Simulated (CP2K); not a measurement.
# TiRh (Pm-3m) in CP2K: reference runs

How does TiRh come out in PBE? The cell is run as given and disturbed.

All numbers are computed with CP2K 2026.2; they aren't measurements. Logs are shortened: lines on timing, memory, paths and dates and some standing lists are left out, and cuts for length are marked.

## 1. Starting point

The structure is cubic, space group Pm-3m (No. 221). The conventional cell has a = 3.115 Å, b = 3.115 Å, c = 3.115 Å, α = 90.00°, β = 90.00°, γ = 90.00°. Rh (site symmetry m-3m) is surrounded by 8 Ti at 2.70 Å. Around Ti (site symmetry m-3m) lie 8 Rh at 2.70 Å.

The cell comes from a database or a generator and needn't be the stable form of this composition.

## 2. Single point, PBE

Contents of tirh_scf.inp:

```
&GLOBAL
  PROJECT tirh_scf
  RUN_TYPE ENERGY_FORCE
  PRINT_LEVEL LOW
&END GLOBAL
&FORCE_EVAL
  METHOD QS
  STRESS_TENSOR ANALYTICAL
  &DFT
    BASIS_SET_FILE_NAME BASIS_MOLOPT_UZH
    POTENTIAL_FILE_NAME POTENTIAL_UZH
    &MGRID
      CUTOFF 450
      REL_CUTOFF 60
      NGRIDS 5
    &END MGRID
    &QS
      METHOD GPW
      EPS_DEFAULT 1.0E-10
    &END QS
    &KPOINTS
      SCHEME MONKHORST-PACK 9 9 9
      GAMMA_CENTERED T
      SYMMETRY T
      SYMMETRY_BACKEND SPGLIB
    &END KPOINTS
    &SCF
      SCF_GUESS ATOMIC
      EPS_SCF 1.0E-6
      MAX_SCF 100
      ADDED_MOS 16
      CHOLESKY OFF
      EPS_EIGVAL 1.0E-7
      &DIAGONALIZATION ON
        ALGORITHM STANDARD
      &END DIAGONALIZATION
      &MIXING ON
        METHOD BROYDEN_MIXING
        ALPHA 0.4
        BETA 1.5
        NBUFFER 8
      &END MIXING
      &SMEAR ON
        METHOD FERMI_DIRAC
        ELECTRONIC_TEMPERATURE 580.23
      &END SMEAR
    &END SCF
    &XC
      &XC_FUNCTIONAL
        &GGA_X_PBE
        &END GGA_X_PBE
        &GGA_C_PBE
        &END GGA_C_PBE
      &END XC_FUNCTIONAL
    &END XC
    &PRINT
      &KPOINTS ON
      &END KPOINTS
      &MULLIKEN ON
      &END MULLIKEN
      &MO ON
        ENERGIES T
        OCCUPATION_NUMBERS T
        &EACH
          QS_SCF 0
        &END EACH
        ADD_LAST NUMERIC
      &END MO
      &LOWDIN ON
      &END LOWDIN
      &HIRSHFELD ON
        SHAPE_FUNCTION DENSITY
      &END HIRSHFELD
    &END PRINT
  &END DFT
  &SUBSYS
    &CELL
      ABC 3.1152020000 3.1152020000 3.1152020000
      ALPHA_BETA_GAMMA 90.0000000000 90.0000000000 90.0000000000
      PERIODIC XYZ
    &END CELL
    &COORD
      SCALED
      Rh  0.0000000000 0.0000000000 0.0000000000
      Ti  0.5000000000 0.5000000000 0.5000000000
    &END COORD
    &KIND Rh
      BASIS_SET TZVP-MOLOPT-PBE-GTH-q17
      POTENTIAL GTH-PBE-q17
    &END KIND
    &KIND Ti
      BASIS_SET TZVP-MOLOPT-PBE-GTH-q12
      POTENTIAL GTH-PBE-q12
    &END KIND
    &PRINT
      &ATOMIC_COORDINATES ON
      &END ATOMIC_COORDINATES
      &CELL ON
      &END CELL
    &END PRINT
  &END SUBSYS
  &PRINT
    &FORCES ON
    &END FORCES
    &STRESS_TENSOR ON
    &END STRESS_TENSOR
  &END PRINT
&END FORCE_EVAL
```

Potentials or basis: POTENTIAL_UZH Rh GTH-PBE-q17, Ti GTH-PBE-q12; TZVP-MOLOPT-PBE-GTH basis.

On the command line:

```sh
> OMP_NUM_THREADS=1 cp2k.psmp -i tirh_scf.inp -o tirh_scf.out
```

tirh_scf.out:

```text

 CP2K| version string:                                       CP2K version 2026.2
 CP2K| Input file name                                              tirh_scf.inp

 GLOBAL| Force Environment number                                              1
 GLOBAL| Basis set file name                                    BASIS_MOLOPT_UZH
 GLOBAL| Potential file name                                       POTENTIAL_UZH
 GLOBAL| MM Potential file name                                     MM_POTENTIAL
 GLOBAL| Coordinate file name                                      __STD_INPUT__
 GLOBAL| Method name                                                        CP2K
 GLOBAL| Project name                                                   tirh_scf
 GLOBAL| Run type                                                   ENERGY_FORCE
 GLOBAL| FFT library                                                       FFTW3
[... 6 lines left out ...]
 GLOBAL| Total number of message passing processes                             1
 GLOBAL| Number of threads for this process                                    1
 GLOBAL| CPU model name                     Intel(R) Xeon(R) Processor @ 2.70GHz

 CELL| Volume [angstrom^3]:                                            30.231426
 CELL| Vector a [angstrom]:       3.115     0.000     0.000   |a| =     3.115202
 CELL| Vector b [angstrom]:       0.000     3.115     0.000   |b| =     3.115202
 CELL| Vector c [angstrom]:       0.000     0.000     3.115   |c| =     3.115202
 CELL| Angle (b,c), alpha [degree]:                                    90.000000
 CELL| Angle (a,c), beta  [degree]:                                    90.000000
 CELL| Angle (a,b), gamma [degree]:                                    90.000000
 CELL| Numerically orthorhombic:                                             YES
 CELL| Periodicity                                                           XYZ

 CELL_REF| Volume [angstrom^3]:                                        30.231426
 CELL_REF| Vector a [angstrom     3.115     0.000     0.000   |a| =     3.115202
 CELL_REF| Vector b [angstrom     0.000     3.115     0.000   |b| =     3.115202
 CELL_REF| Vector c [angstrom     0.000     0.000     3.115   |c| =     3.115202
 CELL_REF| Angle (b,c), alpha [degree]:                                90.000000
 CELL_REF| Angle (a,c), beta  [degree]:                                90.000000
 CELL_REF| Angle (a,b), gamma [degree]:                                90.000000
 CELL_REF| Numerically orthorhombic:                                         YES
 CELL_REF| Periodicity                                                       XYZ

[... 8 lines left out ...]
 TOTAL NUMBERS AND MAXIMUM NUMBERS

  Total number of            - Atomic kinds:                                   2
                             - Atoms:                                          2
                             - Shell sets:                                     2
                             - Shells:                                        22
                             - Primitive Cartesian functions:                 13
                             - Cartesian basis functions:                     82
                             - Spherical basis functions:                     70

  Maximum angular momentum of- Orbital basis functions:                        3
                             - Local part of the GTH pseudopotential:          2
[... 113 lines left out ...]
  Total charge density on r-space grids:       -0.0000000013
  Total charge density g-space grids:          -0.0000000013

  Overlap energy of the core charge distribution:               0.00000000000000
  Self energy of the core charge distribution:               -303.97577217082227
  Core Hamiltonian energy:                                     73.73047040436549
  Hartree energy:                                              81.20589345790057
  Exchange-correlation energy:                                -18.62385172110186
  Electronic entropic energy:                                  -0.00109353251681
  Fermi energy:                                                 0.54465639205671

  Total energy:                                              -167.66435356224702
  Total energy (extrapolated to T->0):                       -167.66380679598862

 MO| EIGENVALUES AND OCCUPATION NUMBERS FOR K POINT 1
 MO|
 MO|  Index      Eigenvalue [a.u.]        Eigenvalue [eV]             Occupation
 MO|      1              -2.353794             -64.049998               2.000000
 MO|      2              -1.570096             -42.724484               2.000000
 MO|      3              -1.178495             -32.068478               2.000000
 MO|      4              -1.178477             -32.068000               2.000000
 MO|      5              -1.178477             -32.068000               2.000000
 MO|      6              -0.701348             -19.084643               2.000000
[... 504 lines left out ...]
 MO|     30               1.555356              42.323381               0.000000
 MO|     31               1.555506              42.327472               0.000000
 MO| Sum:                                                              30.483312
 MO| E(Fermi):            0.544656 a.u.         14.820854 eV

 [... the levels of further k-points ...]

 !-----------------------------------------------------------------------------!
                     Mulliken Population Analysis

 #  Atom  Element  Kind  Atomic population                           Net charge
       1     Rh       1         17.449520                             -0.449520
       2     Ti       2         11.550480                              0.449520
 # Total charge                             29.000000                  0.000000

 !-----------------------------------------------------------------------------!

 !-----------------------------------------------------------------------------!
                           Hirshfeld Charges

  #Atom  Element  Kind  Ref Charge     Population                    Net charge
      1       Rh     1      17.000         16.992                         0.008
      2       Ti     2      12.000         12.008                        -0.008

  Total Charge                                                           -0.000
 !-----------------------------------------------------------------------------!

 LOWDIN POPULATION ANALYSIS

 #  Atom  Element  Kind  Atomic population                           Net charge
       1     Rh       1         16.852608                              0.147392
       2     Ti       2         12.147392                             -0.147392
 # Total charge                             29.000000                  0.000000

 ENERGY| Total FORCE_EVAL ( QS ) energy [hartree]           -167.664354404629108

 FORCES| Atomic forces [hartree/bohr]
 FORCES|   Atom     x               y               z               |f|
 FORCES|      1 -2.90184475E-09 -2.90159450E-09 -2.90137896E-09   5.02572915E-09
 FORCES|      2 -2.82483065E-10 -2.82739627E-10 -2.82950559E-10   4.89693167E-10
 FORCES| Sum    -3.18432782E-09 -3.18433413E-09 -3.18432952E-09
 FORCES| Total atomic force                                       5.51542220E-09

 STRESS| Analytical stress tensor [bar]
 STRESS|                        x                   y                   z
 STRESS|      x       -1.56740565038E+03  -1.64306556683E-03  -1.64288279369E-03
 STRESS|      y       -1.64306556683E-03  -1.56740565038E+03  -1.64293149272E-03
 STRESS|      z       -1.64288279369E-03  -1.64293149272E-03  -1.56740565029E+03
 STRESS| 1/3 Trace                                            -1.56740565035E+03
 STRESS| Determinant                                          -3.85074024652E+09

 STRESS| Eigenvectors and eigenvalues of the analytical stress tensor [bar]
 STRESS|                        1                   2                   3
 STRESS| Eigenvalues  -1.56740893627E+03  -1.56740400747E+03  -1.56740400731E+03
 STRESS|      x           0.577351099420     -0.408247116608      0.707106781031
 STRESS|      y           0.577368211874     -0.408222914763     -0.707106781031
 STRESS|      z           0.577331495691      0.816509855203      0.000020959072
```

Wall time 4.3 min (1 thread of Intel Xeon at 2.70GHz, shared host); peak memory 0.41 GiB.

Results:

| Item | Value |
| --- | --- |
| Free energy | -4562.3791 eV |
| Pressure | -0.2 GPa |
| Band gap on the k mesh | none (metal or under the smearing width) |
| Mulliken charges | Rh -0.45; Ti +0.45 e |
| Hirshfeld charges | Rh +0.01; Ti -0.01 e |

Caveat: Mulliken charges move with the basis; the basis of atomic orbitals isn't converged, which shifts pressures, moduli and gaps.

## 3. Single point, PBE (atoms moved at random, drawn with an rms of 0.05 Å)

Edit tirh_scf.inp of step 2 so:

```diff
@@ -14,3 +14,3 @@
       REL_CUTOFF 60
-      NGRIDS 5
+      NGRIDS 4
     &END MGRID
@@ -44,3 +44,3 @@
         METHOD FERMI_DIRAC
-        ELECTRONIC_TEMPERATURE 580.23
+        ELECTRONIC_TEMPERATURE [K] 580.226
       &END SMEAR
@@ -83,4 +83,4 @@
       SCALED
-      Rh  0.0000000000 0.0000000000 0.0000000000
-      Ti  0.5000000000 0.5000000000 0.5000000000
+      Rh  -0.0093810000 0.0090520000 0.0154530000
+      Ti  0.5074960000 0.4973840000 0.4860700000
     &END COORD
@@ -99,2 +99,4 @@
       &END CELL
+      &SYMMETRY ON
+      &END SYMMETRY
     &END PRINT
```

Potentials or basis: POTENTIAL_UZH Rh GTH-PBE-q17, Ti GTH-PBE-q12; TZVP-MOLOPT-PBE-GTH basis.

On the command line:

```sh
> OMP_NUM_THREADS=1 cp2k.psmp -i tirh_scf.inp -o tirh_scf.out
```

tirh_scf.out:

```text

 CP2K| version string:                                       CP2K version 2026.2
 CP2K| Input file name                                              tirh_scf.inp

 GLOBAL| Force Environment number                                              1
 GLOBAL| Basis set file name                                    BASIS_MOLOPT_UZH
 GLOBAL| Potential file name                                       POTENTIAL_UZH
 GLOBAL| MM Potential file name                                     MM_POTENTIAL
 GLOBAL| Coordinate file name                                      __STD_INPUT__
 GLOBAL| Method name                                                        CP2K
 GLOBAL| Project name                                                   tirh_scf
 GLOBAL| Run type                                                   ENERGY_FORCE
 GLOBAL| FFT library                                                       FFTW3
[... 6 lines left out ...]
 GLOBAL| Total number of message passing processes                             1
 GLOBAL| Number of threads for this process                                    1
 GLOBAL| CPU model name                     Intel(R) Xeon(R) Processor @ 2.70GHz

 CELL| Volume [angstrom^3]:                                            30.231426
 CELL| Vector a [angstrom]:       3.115     0.000     0.000   |a| =     3.115202
 CELL| Vector b [angstrom]:       0.000     3.115     0.000   |b| =     3.115202
 CELL| Vector c [angstrom]:       0.000     0.000     3.115   |c| =     3.115202
 CELL| Angle (b,c), alpha [degree]:                                    90.000000
 CELL| Angle (a,c), beta  [degree]:                                    90.000000
 CELL| Angle (a,b), gamma [degree]:                                    90.000000
 CELL| Numerically orthorhombic:                                             YES
 CELL| Periodicity                                                           XYZ
[... 698 lines left out ...]

 !-----------------------------------------------------------------------------!

 !-----------------------------------------------------------------------------!
                           Hirshfeld Charges

  #Atom  Element  Kind  Ref Charge     Population                    Net charge
      1       Rh     1      17.000         16.992                         0.008
      2       Ti     2      12.000         12.008                        -0.008

  Total Charge                                                           -0.000
 !-----------------------------------------------------------------------------!

 LOWDIN POPULATION ANALYSIS

 #  Atom  Element  Kind  Atomic population                           Net charge
       1     Rh       1         16.848726                              0.151274
       2     Ti       2         12.151274                             -0.151274
 # Total charge                             29.000000                 -0.000000

 ENERGY| Total FORCE_EVAL ( QS ) energy [hartree]           -167.663413039161412

 FORCES| Atomic forces [hartree/bohr]
 FORCES|   Atom     x               y               z               |f|
 FORCES|      1  4.11202611E-03 -2.85093696E-03 -7.06013193E-03   8.65344228E-03
 FORCES|      2 -4.51956407E-03  3.09916787E-03  6.91352008E-03   8.82202135E-03
 FORCES| Sum    -4.07537959E-04  2.48230903E-04 -1.46611856E-04
 FORCES| Total atomic force                                       4.99200166E-04

 STRESS| Analytical stress tensor [bar]
 STRESS|                        x                   y                   z
 STRESS|      x        6.38093707523E+03  -7.20895699453E+02  -1.70409252208E+03
 STRESS|      y       -7.20895699453E+02   7.85545545935E+03   1.20025767192E+03
 STRESS|      z       -1.70409252208E+03   1.20025767192E+03   8.60293017837E+02
 STRESS| 1/3 Trace                                             5.03222851747E+03
 STRESS| Determinant                                           1.36200141513E+10

 STRESS| Eigenvectors and eigenvalues of the analytical stress tensor [bar]
 STRESS|                        1                   2                   3
 STRESS| Eigenvalues   2.53409934286E+02   6.26675876770E+03   8.57651685042E+03
 STRESS|      x           0.251784857326      0.849778680873     -0.463120480173
 STRESS|      y          -0.127589297155      0.503507448935      0.854518121586
 STRESS|      z           0.959335893664     -0.156065506763      0.235198215823
```

It took 6.8 min on 1 thread of Intel Xeon at 2.70GHz, shared host; peak memory 0.58 GiB.

Results:

* Free energy: -4562.3535 eV
* Pressure: 0.5 GPa
* Largest force: 0.454 eV/Å
* Band gap on the k mesh: none (metal or under the smearing width)
* Mulliken charges: Rh -0.44; Ti +0.44 e
* Hirshfeld charges: Rh +0.01; Ti -0.01 e

Forces in eV/Å, atoms in the order of the input:
```
Rh   0.211 -0.147 -0.363
Ti  -0.232  0.159  0.356
```

Levels at points of the mesh, in eV from the Fermi level:
```csv
k point,band 11,band 12,band 13,band 14,band 15,band 16,band 17,band 18
"(0.00, 0.00, 0.00)",-5.17,-2.40,-2.35,-2.35,0.71,0.77,2.37,2.37
```

Caveat: Mulliken charges move with the basis; the basis of atomic orbitals isn't converged, which shifts pressures, moduli and gaps.
